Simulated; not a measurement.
# ScB2: properties at the relaxed cell

One table from this session's results is given with a row withheld; the runs are named, their logs left out.

Computed with an electronic-structure code (DFT PBEsol, scalar-relativistic, plane waves, PAW, unless a step's input says otherwise).

1 further run of the same task is left out (set aside as unsound or not needed).

## The starting structure

Symmetry: P6/mmm, No. 191, hexagonal system. Conventional cell: a = 3.126 Å, b = 3.126 Å, c = 3.484 Å, α = 90.00°, β = 90.00°, γ = 120.00°. Sc (site symmetry 6/mmm) has 12 B at 2.51 Å in its first shell of neighbours. B (site symmetry -6m2) has 3 B at 1.80 Å and 6 Sc at 2.51 Å in its first shell of neighbours.

Structure file:

```xyz
3
Lattice="3.1260 0.0000 0.0000 -1.5630 2.7072 0.0000 0.0000 0.0000 3.4837" Properties=species:S:1:pos:R:3 pbc="T T T"
Sc    0.0000    0.0000    0.0000
B     0.0000    1.8048    1.7418
B     1.5630    0.9024    1.7418
```

This cell was relaxed beforehand with the same method: volume 9.83 Å³/atom, gap on the mesh none (metal).

Set-up of the first run:

Contents of input.yaml:

```yaml
crystal:
  lattice:
    - [3.1260188942, 0.0, 0.0]
    - [-1.5630094471, 2.707211775, 0.0]
    - [0.0, 0.0, 3.4836894606]
  atoms:
    - { symbol: Sc, position: [0.0, 0.0, 0.0] }
    - { symbol: B, position: [0.3333333333, 0.6666666667, 0.5] }
    - { symbol: B, position: [0.6666666667, 0.3333333333, 0.5] }
basis:
  ecutwfc: 420
kpoints:
  mp_grid: { grid: [18, 18, 12] }
  band_path:
    path:
      - [[0.0, 0.0, 0.0], [0.5, 0.0, 0.0], [0.33333333, 0.33333333, 0.0], [0.0, 0.0, 0.0], [0.0, 0.0, 0.5], [0.5, 0.0, 0.5], [0.33333333, 0.33333333, 0.5], [0.0, 0.0, 0.5]]
      - [[0.5, 0.0, 0.5], [0.5, 0.0, 0.0]]
      - [[0.33333333, 0.33333333, 0.5], [0.33333333, 0.33333333, 0.0]]
    npoints: 14
hamiltonian:
  xc: pbesol
scf:
  occupations: { method: gaussian, width: 0.1 }
  n_extra_bands: 7
output:
  forces: true
  stress: true
  eigenvalues: true
  populations: true
  dos: { projected: true, de: 0.02, nscf_kmesh: { grid: [27, 27, 18] } }
  bader: true
```

Launch:

```bash
dft run input.yaml --threads 1 --pin off --max-ram 2560MiB --backend cpu --events-out ev --progress --plain --runs-dir out
```

Among the steps run: Static run: bands, density of states and charges; The cell as listed, for comparison; Point at V/V0 = 0.97; Point at V/V0 = 1.03; Volume × 0.94; The cell scaled to 1.06 of its volume; Point at V/V0 = 0.91; Volume × 1.10; Point at V/V0 = 0.88.

One of the session's tables, all rows but one given; the rest of the session is left out.

It belongs to the step «Energy against volume». 

| volume (Å³/atom) | energy above the lowest point (meV/atom) | pressure (GPa) |
| --- | --- | --- |
| 8.648 | 107.7 | 32.45 |
| 8.943 | 57.4 | 22.47 |
| 9.238 | 24.2 | 13.86 |
| 9.532 | ? | ? |
| 9.827 | 0.0 | 0.00 |
| 10.122 | 5.3 | -5.56 |
| 10.417 | 20.1 | -10.37 |
| 10.810 | 52.4 | -15.79 |

Q: Estimate the row for volume (Å³/atom) = 9.532 from the others.

Worked estimate for «energy above the lowest point (meV/atom)». A straight line through the neighbours (9.238, 24.2) and (9.827, 0.0) gives 24.2 + (0.0 − 24.2) × (9.532 − 9.238) / (9.827 − 9.238) = 12.1; a parabola fitted to 4 rows on both sides gives 5.7.

**Answer.** energy above the lowest point (meV/atom): 5.7; pressure (GPa): 6.43. In «energy above the lowest point (meV/atom)» the line misses by +6.4 and the parabola by 0.0.

Wall time of the runs with 3 atoms in the input, where recorded: PBEsol single point (2 runs), 6.6 to 75 s each; PBEsol fixed-volume relaxation (7 runs), 19 to 56 s each; PBEsol cell relaxation, 96 s. They ran on one thread of AMD EPYC 7571 or Arm Neoverse V1. This isn't a like-for-like benchmark. The hosts were shared with other jobs. The program was a development build.
